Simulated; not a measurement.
Li₈ZrO₆ (R-3): the band gap by level of theory

All numbers come from a plane-wave code. (Simulation; no magnetic order is allowed.)

The cell is Li₈ZrO₆ (R-3) from a database structure; cell and atoms were relaxed with r2SCAN. Li is surrounded by 4 O at 1.88–2.00 Å; Li is surrounded by 6 O at 2.13–2.40 Å; Zr is surrounded by 6 O at 2.12 Å; O is surrounded by 6 Li at 1.88–2.40 Å and 1 Zr at 2.12 Å.

Space group R-3:H (No. 148). a = 5.457 Å, b = 5.457 Å, c = 15.421 Å, α = 90.00°, β = 90.00°, γ = 120.00°
```csv
atom,site,symmetry,x,y,z
Li,18f,1,0.2931,0.3153,0.2115
Li,6c,3.,0.3333,0.6667,0.3220
Zr,3a,-3.,0.0000,0.0000,0.0000
O,18f,1,0.3065,0.3174,0.0817
```

Relaxed lattice by functional, symmetry kept:
```
functional  k mesh  a (Å)   c (Å)  volume (Å³/atom)
       PBE   6×6×6  5.506  15.567              9.08
    r2SCAN   6×6×6  5.457  15.421              8.84
```

Gaps on the r2SCAN cell, each the least over its mesh and the special points:
```tsv
level	k mesh	gap (eV)	kind	edges	least direct gap (eV)
PBE	6×6×6	5.01	indirect	Γ → F	5.27
PBE+SOC	6×6×6	5.00	indirect	Γ → F	5.26
r2SCAN	6×6×6	5.56	indirect	Γ → F	5.82
HSE06	4×4×4	6.65	indirect	Γ → F	6.94
PBE0	4×4×4	7.42	indirect	Γ → F	7.71
```
PBE: smearing of 0.02 eV; the others have fixed occupations.
Wave cutoffs: 420 eV, 500 eV (r2SCAN).

The HSE06 gap is indirect, 6.65 eV (Γ to F), below the direct gap of 6.94 eV at k = (1/6, 1/3, -1/6). Spin-orbit coupling changes the PBE gap by -0.01 eV, to 5.00 eV.

r2SCAN covers 33 % of the step from PBE to HSE06. Spin-orbit coupling moves the least or the direct gap by up to 0.01 eV, so it can be left out where a tenth of an eV counts. Among these functionals the gap stays indirect.

r2SCAN (ground state on 6×6×6): ε∞: 3.17 along x and y, 3.26 along z. Born charges, averaged over directions: Li +0.97 to +1.03, Zr +4.65, O -2.09 e. The program notes that the ground state's band table doesn't vouch for all the bands that the response reads.

Only the levels marked +SOC include spin-orbit coupling.

Coordinates of k points refer to the reciprocal vectors of the primitive cell of the runs.

The meshes of the hybrids are coarse, so their gaps aren't converged to the digits shown.

Cost: 8 timed runs behind this (inputs of 15 atoms) took 5.9 to 91 s of wall time each (median 34 s), on one NVIDIA H100 GPU, with 2 threads of AMD EPYC 7R13 (Zen 3). Of these: r2SCAN single point, 5.9 s; PBE band structure, 15 s; PBE relaxation, 23 s; r2SCAN relaxation, 39 s; HSE06 single point, 73 s; PBE0 single point, 91 s. This isn't a like-for-like benchmark. The hosts were shared, and the program was a development build.
